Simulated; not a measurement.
The system is SnS.

```
Sn S
1.0
     0.00000    3.26514    3.26514
     3.26514    0.00000    3.26514
     3.26514    3.26514    0.00000
Sn S
1 1
Direct
  0.00000 0.00000 0.00000
  0.25000 0.25000 0.25000
```

Measurements of this composition are mostly on another form, of space group No. 62.

Base run:

* Program: an electronic-structure code
* Functional: HSE(alpha, omega)
* Potentials or basis: all-electron PAW datasets made for the crystal
* Cutoff: 270 eV (chosen from the basis error)
* k mesh: 4 × 4 × 4
* Occupations: fermi-dirac, width 0.05 eV
* Spin: no spin polarisation

Its results: band gap on the k mesh 0.57 eV, indirect (least direct gap 1.20 eV); pressure -0.7 GPa.

Task: The run is repeated on the same cell with these changes: share of exact exchange from 0.25 to 0.1. What comes out?

Result: Band gap on the k mesh 0.33 eV, indirect (least direct gap 0.92 eV); pressure -0.4 GPa.

Caveats: spin-orbit coupling is left out, which moves the levels of the heavy elements.

A k mesh can miss the band edges.

Of two timed runs behind this (HSE(alpha single point; inputs of 2 atoms), the shorter took 39 s of wall time and the longer 43 s, on one thread of Arm Neoverse V2. The hosts were shared, and the program was a development build.
